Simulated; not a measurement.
## ZrHg3: 30 steps of 2.0 fs from 500 K

Theory: DFT, PBE, all-electron LAPW, scalar-relativistic.

Command: `dft run input.yaml --threads 2 --pin off --max-ram 6144MiB --backend cpu --events-out ev --progress --plain --runs-dir out` The run took 15 min on 2 threads of Intel(R) Xeon(R) Platinum 8488C (Sapphire Rapids), with other jobs on the host, peak memory 0.81 GiB.

```yaml
crystal:
  lattice:
    - [4.3652, 0.0, 0.0]
    - [0.0, 4.3652, 0.0]
    - [0.0, 0.0, 4.3652]
  atoms:
    - { symbol: Zr, position: [0.0, 0.0, 0.0] }
    - { symbol: Hg, position: [0.0, 0.5, 0.5] }
    - { symbol: Hg, position: [0.5, 0.0, 0.5] }
    - { symbol: Hg, position: [0.5, 0.5, 0.0] }
kpoints:
  mp_grid: { grid: [4, 4, 4] }
scf:
  occupations: { method: fermi_dirac, width: 0.08 }
hamiltonian:
  xc: pbe
  pseudopotentials: { kind: all_electron, lapw: { basis_error: 0.001 } }
output:
  forces: true
  stress: true
md:
  timestep: 2.0
  n_steps: 30
  ensemble: nvt_langevin
  temperature: 500
  initial_velocities: maxwell_boltzmann
  seed: 171426
```

No spin–orbit coupling, which matters for the heavy atoms here.

The geometry is COD entry 1522700, unchecked; take it as a test cell.

Each frame lists Cartesian positions (Å) and forces (eV/Å). Free energies count from the first step, -1699416.7899 eV.

Step 0 (t = 0.0 fs): E = 0.0 meV, T = 375 K

```
Zr    0.0000    0.0000    0.0000     0.000   0.000   0.000
Hg    0.0000    2.1826    2.1826     0.000   0.000   0.000
Hg    2.1826    0.0000    2.1826     0.000   0.000   0.000
Hg    2.1826    2.1826    0.0000     0.000   0.000   0.000
```

Step 1 (t = 2.0 fs): E = +0.3 meV, T = 413 K

```
Zr   -0.0039    0.0020    0.0052     0.024  -0.011  -0.012
Hg   -0.0027    2.1809    2.1864     0.025   0.012  -0.012
Hg    2.1849    0.0010    2.1816    -0.024  -0.010   0.000
Hg    2.1851    2.1824   -0.0042    -0.025   0.009   0.024
```

Step 2 (t = 4.0 fs): E = +1.1 meV, T = 392 K

```
Zr   -0.0074    0.0034    0.0097     0.049  -0.019  -0.019
Hg   -0.0053    2.1788    2.1909     0.051   0.024  -0.028
Hg    2.1876    0.0021    2.1814    -0.050  -0.018  -0.005
Hg    2.1877    2.1833   -0.0081    -0.050   0.013   0.051
```

Step 3 (t = 6.0 fs): E = +2.3 meV, T = 389 K

```
Zr   -0.0104    0.0042    0.0141     0.070  -0.024  -0.024
Hg   -0.0080    2.1766    2.1955     0.075   0.037  -0.043
Hg    2.1904    0.0043    2.1817    -0.074  -0.030  -0.011
Hg    2.1896    2.1847   -0.0118    -0.072   0.018   0.078
```

Step 4 (t = 8.0 fs): E = +4.0 meV, T = 390 K

```
Zr   -0.0137    0.0054    0.0189     0.090  -0.032  -0.030
Hg   -0.0108    2.1745    2.2000     0.098   0.052  -0.058
Hg    2.1927    0.0070    2.1821    -0.096  -0.045  -0.015
Hg    2.1909    2.1859   -0.0152    -0.092   0.025   0.104
```

Step 5 (t = 10.0 fs): E = +6.1 meV, T = 336 K

```
Zr   -0.0163    0.0067    0.0239     0.108  -0.039  -0.040
Hg   -0.0140    2.1722    2.2041     0.122   0.067  -0.070
Hg    2.1948    0.0096    2.1822    -0.118  -0.060  -0.017
Hg    2.1922    2.1869   -0.0184    -0.112   0.032   0.127
```

Step 6 (t = 12.0 fs): E = +8.2 meV, T = 338 K

```
Zr   -0.0179    0.0068    0.0290     0.120  -0.042  -0.049
Hg   -0.0178    2.1699    2.2078     0.146   0.079  -0.080
Hg    2.1967    0.0117    2.1827    -0.138  -0.072  -0.019
Hg    2.1928    2.1886   -0.0212    -0.128   0.035   0.149
```

Step 7 (t = 14.0 fs): E = +10.6 meV, T = 366 K

```
Zr   -0.0198    0.0067    0.0338     0.132  -0.042  -0.057
Hg   -0.0225    2.1678    2.2112     0.172   0.090  -0.089
Hg    2.1980    0.0139    2.1840    -0.158  -0.082  -0.023
Hg    2.1928    2.1907   -0.0235    -0.146   0.034   0.169
```

Step 8 (t = 16.0 fs): E = +13.1 meV, T = 300 K

```
Zr   -0.0223    0.0059    0.0381     0.144  -0.039  -0.064
Hg   -0.0275    2.1663    2.2141     0.197   0.098  -0.097
Hg    2.1988    0.0167    2.1854    -0.178  -0.093  -0.026
Hg    2.1925    2.1929   -0.0253    -0.163   0.034   0.187
```

Step 9 (t = 18.0 fs): E = +15.4 meV, T = 328 K

```
Zr   -0.0239    0.0038    0.0414     0.151  -0.030  -0.068
Hg   -0.0323    2.1650    2.2164     0.219   0.105  -0.103
Hg    2.1991    0.0203    2.1866    -0.194  -0.107  -0.030
Hg    2.1917    2.1951   -0.0268    -0.176   0.032   0.201
```

Step 10 (t = 20.0 fs): E = +17.5 meV, T = 272 K

```
Zr   -0.0246    0.0008    0.0449     0.153  -0.020  -0.075
Hg   -0.0369    2.1636    2.2182     0.238   0.112  -0.107
Hg    2.1983    0.0243    2.1876    -0.204  -0.123  -0.031
Hg    2.1909    2.1970   -0.0280    -0.186   0.031   0.212
```

Step 11 (t = 22.0 fs): E = +19.3 meV, T = 290 K

```
Zr   -0.0242   -0.0027    0.0482     0.148  -0.008  -0.083
Hg   -0.0414    2.1624    2.2195     0.253   0.118  -0.108
Hg    2.1969    0.0283    2.1883    -0.209  -0.140  -0.030
Hg    2.1902    2.1982   -0.0290    -0.192   0.031   0.221
```

Step 12 (t = 24.0 fs): E = +21.2 meV, T = 301 K

```
Zr   -0.0235   -0.0064    0.0505     0.142   0.003  -0.089
Hg   -0.0463    2.1611    2.2200     0.270   0.125  -0.109
Hg    2.1956    0.0324    2.1890    -0.214  -0.160  -0.032
Hg    2.1889    2.1991   -0.0302    -0.198   0.032   0.229
```

Step 13 (t = 26.0 fs): E = +23.5 meV, T = 313 K

```
Zr   -0.0231   -0.0105    0.0524     0.138   0.014  -0.093
Hg   -0.0510    2.1590    2.2198     0.287   0.133  -0.109
Hg    2.1946    0.0366    2.1902    -0.221  -0.182  -0.035
Hg    2.1877    2.1998   -0.0314    -0.204   0.034   0.237
```

Step 14 (t = 28.0 fs): E = +26.0 meV, T = 334 K

```
Zr   -0.0225   -0.0152    0.0538     0.133   0.028  -0.094
Hg   -0.0556    2.1572    2.2194     0.304   0.141  -0.110
Hg    2.1935    0.0411    2.1922    -0.227  -0.203  -0.042
Hg    2.1867    2.2009   -0.0325    -0.209   0.034   0.246
```

Step 15 (t = 30.0 fs): E = +28.7 meV, T = 308 K

```
Zr   -0.0223   -0.0202    0.0549     0.131   0.048  -0.094
Hg   -0.0602    2.1566    2.2189     0.322   0.142  -0.112
Hg    2.1925    0.0452    2.1945    -0.235  -0.218  -0.051
Hg    2.1862    2.2027   -0.0340    -0.218   0.028   0.257
```

Step 16 (t = 32.0 fs): E = +31.6 meV, T = 328 K

```
Zr   -0.0231   -0.0253    0.0565     0.133   0.070  -0.097
Hg   -0.0652    2.1569    2.2180     0.342   0.137  -0.112
Hg    2.1916    0.0486    2.1966    -0.246  -0.227  -0.058
Hg    2.1855    2.2045   -0.0355    -0.230   0.020   0.267
```

Step 17 (t = 34.0 fs): E = +34.6 meV, T = 334 K

```
Zr   -0.0248   -0.0306    0.0573     0.137   0.094  -0.098
Hg   -0.0702    2.1581    2.2169     0.362   0.131  -0.112
Hg    2.1907    0.0521    2.1987    -0.258  -0.236  -0.065
Hg    2.1843    2.2061   -0.0366    -0.241   0.011   0.275
```

Step 18 (t = 36.0 fs): E = +38.1 meV, T = 447 K

```
Zr   -0.0273   -0.0366    0.0580     0.145   0.123  -0.097
Hg   -0.0751    2.1605    2.2167     0.382   0.120  -0.115
Hg    2.1901    0.0565    2.2007    -0.272  -0.246  -0.073
Hg    2.1830    2.2076   -0.0377    -0.254   0.003   0.285
```

Step 19 (t = 38.0 fs): E = +42.2 meV, T = 451 K

```
Zr   -0.0299   -0.0428    0.0593     0.153   0.154  -0.095
Hg   -0.0796    2.1634    2.2177     0.400   0.109  -0.121
Hg    2.1896    0.0614    2.2030    -0.287  -0.255  -0.082
Hg    2.1816    2.2095   -0.0387    -0.267  -0.007   0.298
```

Step 20 (t = 40.0 fs): E = +46.8 meV, T = 516 K

```
Zr   -0.0321   -0.0493    0.0609     0.159   0.186  -0.092
Hg   -0.0841    2.1661    2.2193     0.417   0.097  -0.130
Hg    2.1894    0.0662    2.2061    -0.300  -0.265  -0.094
Hg    2.1792    2.2113   -0.0400    -0.275  -0.018   0.316
```

Step 21 (t = 42.0 fs): E = +51.4 meV, T = 489 K

```
Zr   -0.0332   -0.0561    0.0624     0.158   0.219  -0.087
Hg   -0.0884    2.1688    2.2208     0.431   0.084  -0.138
Hg    2.1897    0.0707    2.2096    -0.311  -0.274  -0.108
Hg    2.1758    2.2128   -0.0411    -0.278  -0.029   0.334
```

Step 22 (t = 44.0 fs): E = +56.3 meV, T = 569 K

```
Zr   -0.0341   -0.0622    0.0635     0.156   0.251  -0.080
Hg   -0.0933    2.1717    2.2233     0.447   0.071  -0.150
Hg    2.1900    0.0750    2.2127    -0.323  -0.282  -0.122
Hg    2.1718    2.2145   -0.0421    -0.280  -0.040   0.352
```

Step 23 (t = 46.0 fs): E = +62.2 meV, T = 573 K

```
Zr   -0.0357   -0.0685    0.0641     0.157   0.284  -0.073
Hg   -0.0988    2.1742    2.2262     0.466   0.060  -0.165
Hg    2.1904    0.0796    2.2148    -0.339  -0.291  -0.134
Hg    2.1678    2.2167   -0.0433    -0.284  -0.052   0.372
```

Step 24 (t = 48.0 fs):

```
Zr   -0.0380   -0.0756    0.0646
Hg   -0.1042    2.1766    2.2290
Hg    2.1911    0.0842    2.2161
Hg    2.1637    2.2189   -0.0450
```

Step 25 (t = 50.0 fs): E = +76.5 meV, T = 614 K

```
Zr   -0.0407   -0.0835    0.0648     0.165   0.358  -0.058
Hg   -0.1098    2.1787    2.2321     0.506   0.032  -0.195
Hg    2.1915    0.0883    2.2173    -0.374  -0.309  -0.157
Hg    2.1591    2.2205   -0.0467    -0.297  -0.082   0.410
```

Step 26 (t = 52.0 fs): E = +84.0 meV, T = 586 K

```
Zr   -0.0437   -0.0920    0.0656     0.168   0.399  -0.053
Hg   -0.1152    2.1807    2.2346     0.522   0.015  -0.209
Hg    2.1912    0.0915    2.2186    -0.389  -0.314  -0.168
Hg    2.1542    2.2217   -0.0485    -0.300  -0.100   0.430
```

Step 27 (t = 54.0 fs): E = +92.3 meV, T = 666 K

```
Zr   -0.0468   -0.1015    0.0669     0.170   0.445  -0.051
Hg   -0.1204    2.1825    2.2364     0.535  -0.006  -0.220
Hg    2.1900    0.0945    2.2201    -0.400  -0.318  -0.179
Hg    2.1494    2.2231   -0.0511    -0.304  -0.121   0.451
```

Step 28 (t = 56.0 fs): E = +100.8 meV, T = 546 K

```
Zr   -0.0506   -0.1112    0.0673     0.172   0.493  -0.046
Hg   -0.1249    2.1836    2.2376     0.544  -0.027  -0.233
Hg    2.1879    0.0975    2.2216    -0.408  -0.322  -0.193
Hg    2.1450    2.2248   -0.0540    -0.308  -0.145   0.472
```

Step 29 (t = 58.0 fs): E = +109.4 meV, T = 503 K

```
Zr   -0.0548   -0.1201    0.0671     0.178   0.538  -0.039
Hg   -0.1288    2.1843    2.2389     0.551  -0.046  -0.247
Hg    2.1862    0.1002    2.2230    -0.418  -0.326  -0.207
Hg    2.1407    2.2263   -0.0570    -0.311  -0.167   0.494
```

Step 30 (t = 60.0 fs): E = +118.0 meV, T = 409 K

```
Zr   -0.0591   -0.1283    0.0669     0.185   0.581  -0.034
Hg   -0.1321    2.1849    2.2401     0.557  -0.064  -0.261
Hg    2.1850    0.1024    2.2238    -0.427  -0.327  -0.220
Hg    2.1364    2.2283   -0.0602    -0.315  -0.190   0.515
```

Give the energy and forces of step 24.

E = +69.1 meV, T = 604 K
```
Zr   -0.0380   -0.0756    0.0646     0.161   0.320  -0.066
Hg   -0.1042    2.1766    2.2290     0.487   0.047  -0.179
Hg    2.1911    0.0842    2.2161    -0.357  -0.301  -0.145
Hg    2.1637    2.2189   -0.0450    -0.291  -0.066   0.391
```

What is the mean temperature over the last 16 frames?

496 K; so short a run of so small a cell isn't equilibrated.
